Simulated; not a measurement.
Crystal: MnRh.

```
Rh Mn
1.0
     3.04400    0.00000    0.00000
     0.00000    3.04400    0.00000
     0.00000    0.00000    3.04400
Rh Mn
1 1
Direct
  0.50000 0.50000 0.50000
  0.00000 0.00000 0.00000
```

Base run:

* Program: an electronic-structure code
* Functional: revPBE
* Potentials or basis: built-in PAW
* Cutoff: 420 eV (not typed: the program's choice for these potentials)
* k mesh: 9 × 9 × 9
* Occupations: fermi-dirac, width 0.05 eV
* Spin: collinear spin, ferromagnetic start
* Starting moments: [0.6, 4.0] μB

Its results: band gap on the k mesh none (metal or under the smearing width); pressure 1.5 GPa; net moment 4.09 μB per cell; site moments Rh +0.50; Mn +3.50 μB.

The run is repeated on the same cell with these changes: functional from revPBE to PBEsol. What comes out?

Band gap on the k mesh none (metal or under the smearing width); pressure -10.2 GPa; net moment 4.08 μB per cell; site moments Rh +0.51; Mn +3.46 μB.

PBEsol binds more tightly than revPBE, so the same cell stands under less pressure.

Caveats: the PAW data sets come from PBE, with cores solved anew for the run's functional, which leaves a small shift of forces and pressure.

Wall-clock times with 2 atoms in the input: revPBE band structure, 11 s; PBEsol band structure, 12 s. They ran on 2 threads of Intel Xeon at 2.5 GHz (Skylake/Cascade Lake). Each time covers all that its run computed. The hosts were shared, so the times are rough. The program was a development build.
